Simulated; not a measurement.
# MgV2O6: further runs on the relaxed cell

The task here is to estimate one member of a computed series from the others.

Program: an electronic-structure code. Level of theory: DFT PBE, scalar-relativistic, plane waves, PAW. These are calculated values, not measurements.

2 further runs of the same task are left out: 2 set aside as unsound or not needed.

### The starting structure

The structure is monoclinic, space group C2/m (No. 12). Conventional cell: a = 10.113 Å, b = 3.480 Å, c = 7.081 Å, α = 90.00°, β = 96.73°, γ = 90.00°. Mg (site symmetry 2/m) is surrounded by 6 O at 2.05 to 2.21 Å. V (site symmetry m) has 5 O at 1.64 to 2.09 Å as nearest neighbours. O (site symmetry m) is surrounded by 1 V at 1.64 Å and 1 Mg at 2.05 Å. O (site symmetry m) has 3 V at 1.87 to 2.09 Å as nearest neighbours. Around O (site symmetry m) lie 1 V at 1.69 Å and 2 Mg at 2.21 Å.

Coordinates:

```cif
data_structure
_symmetry_space_group_name_H-M 'P 1'
_symmetry_Int_Tables_number 1
_cell_length_a 5.3474
_cell_length_b 5.3474
_cell_length_c 7.0811
_cell_angle_alpha 96.363
_cell_angle_beta 96.363
_cell_angle_gamma 37.974
_cell_volume 123.73
loop_
_atom_site_label
_atom_site_type_symbol
_atom_site_fract_x
_atom_site_fract_y
_atom_site_fract_z
_atom_site_occupancy
Mg1 Mg 0.00000 0.00000 0.00000 1
V1 V 0.73702 0.73702 0.30823 1
V2 V 0.26298 0.26298 0.69177 1
O1 O 0.87451 0.87451 0.20698 1
O2 O 0.12549 0.12549 0.79302 1
O3 O 0.78370 0.78370 0.60436 1
O4 O 0.21630 0.21630 0.39564 1
O5 O 0.60679 0.60679 0.13500 1
O6 O 0.39321 0.39321 0.86500 1
```

This cell was relaxed beforehand with the same method: volume 13.75 Å³/atom, gap on the mesh 2.47 eV.

The first run:

input.yaml reads:

```yaml
crystal:
  lattice:
    - [4.9593324784, -1.7222250239, 0.6772794379]
    - [4.9593324784, 1.7222250239, 0.6772794379]
    - [-1.7559783301, 0.0, 6.7860448]
  atoms:
    - { symbol: Mg, position: [0.0, 0.0, 0.0] }
    - { symbol: V, position: [0.7370166161, 0.7370166161, 0.3082342108] }
    - { symbol: V, position: [0.2629833839, 0.2629833839, 0.6917657892] }
    - { symbol: O, position: [0.8745142701, 0.8745142701, 0.2069833094] }
    - { symbol: O, position: [0.1254857299, 0.1254857299, 0.7930166906] }
    - { symbol: O, position: [0.7837028259, 0.7837028259, 0.604361394] }
    - { symbol: O, position: [0.2162971741, 0.2162971741, 0.395638606] }
    - { symbol: O, position: [0.6067946238, 0.6067946238, 0.1350047286] }
    - { symbol: O, position: [0.3932053762, 0.3932053762, 0.8649952714] }
basis:
  ecutwfc: 420
kpoints:
  mp_grid: { grid: [8, 8, 4] }
hamiltonian:
  xc: pbe
scf:
  occupations: { method: gaussian, width: 0.02 }
output:
  forces: true
  stress: true
  eigenvalues: true
relax:
  adjacent_minimum: "off"
  f_tol: 0.01
  max_steps: 30
  cell: { stress_tol: 0.1, fix: [volume] }
```

Command:

```sh
$ dft run input.yaml --threads 4 --pin off --max-ram 10240MiB --backend cpu --events-out ev --progress --plain --runs-dir out
```

Among the steps run: The cell scaled to 0.97 of its volume; Point at V/V0 = 1.03; Volume × 0.94; Volume × 1.06; The cell scaled to 0.91 of its volume; The cell scaled to 1.10 of its volume; Point at V/V0 = 0.88.

One of the session's tables, all rows but one given; the rest of the session is left out.

It belongs to the step «Fit of the equation of state». 

| volume (Å³/atom) | energy above the lowest point (meV/atom) | pressure (GPa) | gap on the mesh (eV) |
| --- | --- | --- | --- |
| 12.098 | 11.9 | 1.36 | 2.72 |
| 12.510 | 8.8 | 1.30 | 2.76 |
| 12.923 | 5.7 | 2.01 | 2.66 |
| 13.335 | ? | ? | ? |
| 13.748 | 0.0 | 0.01 | 2.47 |
| 14.160 | 2.1 | -1.73 | 2.46 |
| 14.572 | 9.1 | -3.80 | 2.46 |
| 15.122 | 26.4 | -6.26 | 2.44 |

**Question.** Estimate the row for volume (Å³/atom) = 13.335.

Worked estimate for «energy above the lowest point (meV/atom)». A straight line through the neighbours (12.923, 5.7) and (13.748, 0.0) gives 5.7 + (0.0 − 5.7) × (13.335 − 12.923) / (13.748 − 12.923) = 2.9; a parabola fitted to 4 rows on both sides gives 2.0.

The run gave: energy above the lowest point (meV/atom): 1.6; pressure (GPa): 1.20; gap on the mesh (eV): 2.53. In «energy above the lowest point (meV/atom)» the line misses by +1.3 and the parabola by +0.4.

Wall-clock times with 9 atoms in the input, where recorded: PBE cell relaxation, 9.3 s on 4 threads of Intel Xeon 6975P-C (Granite Rapids); PBE fixed-volume relaxation (7 runs), 43 s to 1.9 min each on 4 threads of AMD EPYC 7R43 (Zen 3). Each time covers all that its run computed. The hosts were shared with other jobs. The program was a development build.
